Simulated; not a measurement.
## MgO2: random displacements

Computed with an electronic-structure code, DFT r2SCAN, scalar-relativistic, plane waves, PAW. The runs took a 500 eV cutoff, a Γ-centred 6×6×6 mesh and Gaussian smearing (0.05 eV). No spin polarisation. Energies are free energies at this smearing, counted from the undisturbed cell; pressure is positive in compression.

The undisturbed cell (as given, not relaxed at this level, and it needn't be the usual structure):

```
Mg O
1.0
    -3.20952   -1.85302    3.49398
     3.20952   -1.85302    3.49398
     0.00000    3.70604    3.49398
Mg O
4 8
Direct
  0.00000 0.00000 0.00000
  0.50000 0.50000 0.00000
  0.50000 0.00000 0.50000
  0.00000 0.50000 0.50000
  0.42879 0.42879 0.42879
  0.92879 0.92879 0.42879
  0.92879 0.42879 0.92879
  0.42879 0.92879 0.92879
  0.57121 0.57121 0.57121
  0.07121 0.07121 0.57121
  0.07121 0.57121 0.07121
  0.57121 0.07121 0.07121
```

The atoms are displaced (Å, in the unstrained cell):

```tsv
atom	ux	uy	uz
Mg1	0.032	-0.021	-0.052
Mg2	-0.016	-0.015	0.050
Mg3	0.058	-0.002	-0.004
Mg4	0.040	0.005	-0.017
O5	-0.031	0.029	0.030
O6	-0.012	0.007	0.009
O7	-0.077	-0.037	0.028
O8	0.005	0.025	-0.019
O9	-0.002	0.000	-0.015
O10	-0.022	-0.006	0.008
O11	-0.010	-0.039	-0.020
O12	0.035	0.054	0.001
```

The cell is not strained.

What are the energy change, the stress and the forces?

ΔE = 12.7 meV/atom; stress (xx, yy, zz, yz, xz, xy; compression positive) (-5.14, -5.21, -3.42, -0.17, 0.46, -0.44) GPa; gap on the mesh 2.95 eV.
```csv
atom,Fx (eV/Å),Fy,Fz
Mg1,-0.31,0.33,0.26
Mg2,0.07,0.17,-0.23
Mg3,-0.61,0.21,0.07
Mg4,-0.43,-0.27,0.10
O5,0.29,-0.31,-0.88
O6,0.17,-0.07,-0.03
O7,0.47,0.16,-1.05
O8,-0.05,-0.05,0.70
O9,0.04,0.03,0.98
O10,0.45,0.04,-0.40
O11,0.07,0.19,1.00
O12,-0.15,-0.44,-0.52
```

Cost: 1 run of about 1 core-minutes, on Intel Xeon 6975P-C (Granite Rapids) (shared hosts).